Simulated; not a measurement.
Clean, relaxed (101) surface of Si₂Mo, space group I4/mmm (No. 139) (top face towards +c; atoms held fixed, by place in the list: 1, 2, 3, 4):

```
CELL_PARAMETERS angstrom
3.19007 0.00000 0.00000
-1.59504 4.22346 0.00000
0.00000 0.00000 24.88707
ATOMIC_POSITIONS crystal
Si 0.42990 0.85980 0.34154
Mo 0.14263 0.28525 0.38131
Si 0.85536 0.71071 0.42108
Si 0.57253 0.14505 0.46023
Mo 0.28450 0.56908 0.49985
Si 0.99840 0.99676 0.54043
Si 0.71355 0.42693 0.57997
Mo 0.42168 0.84385 0.61606
Si 0.13191 0.26250 0.65225
```

These are results of an electronic-structure code, DFT PBEsol, scalar-relativistic, plane waves, PAW, not measurements. Settings: cutoff 420 eV, Γ-centred mesh 10×7×1 on the computed 9-atom cell, Gaussian smearing of 0.10 eV; no spin polarisation. The cell repeats along c with a dipole correction in the vacuum.

O2 is adsorbed on the top face, one adsorbate per 13.5 Å², and relaxed from 3 starting sites (fractions of a and b). E_ads counts from the clean slab and the free adsorbate (spin-polarised where it has unpaired electrons); negative means bound. Heights count from the highest slab atom after relaxation. Δφ is the top face's. Δp counts per cell along +c. Bonded neighbours lie within 1.25 times the sum of covalent radii (1.35 for H) and, on that scale, within 12 % of the closest. With the adsorbate the cell is lengthened along c to keep the vacuum.

```csv
start,ends at,E_ads (eV),height (Å),shortest contact,Δφ (eV),Δp (e·Å),whole?
"top (Si) at (0.13, 0.26)","(0.00, 0.99), 3 bonded neighbours (Mo and Si), largest slab move 0.9 Å",-6.63,-0.51,O–Si 1.69 Å,+0.81,-0.062,"no, it splits"
"hollow (Mo-Si) at (0.78, 0.55)","(0.28, 0.54), 2 bonded neighbours (Mo and Si), largest slab move 0.8 Å",-5.91,-0.06,O–Si 1.60 Å,+0.31,-0.021,"no, it splits"
"bridge (Si-Mo) at (0.28, 0.55)","(0.32, 0.57), 2 bonded neighbours (Mo and Si)",-1.09,0.94,O–Si 1.74 Å,+1.99,-0.149,yes
```

Among the sites tried, the lowest end comes from the top (Si) at (0.13, 0.26) start; other sites may lie lower.

Each end is the local minimum or symmetric point that its start leads to. The slab is only 7.9 Å thick, so the energies aren't converged with thickness.

Spin polarisation was left out, and a magnetic state may lie lower.

Wall times, where recorded: PBEsol cell relaxation (3 atoms), 3.2 min on one thread; PBEsol relaxation (5 runs, 2 to 11 atoms), 30 s to 15 min each on 1 to 4 threads. They ran on various Arm Neoverse and Intel Xeon processors (where recorded). Launch command of the longest: `dft run input.yaml --threads 4 --pin off --max-ram 10240MiB --backend cpu --events-out ev --progress --plain --runs-dir out`. Each time covers all that its run computed. Some hosts were shared, and the program was a development build.
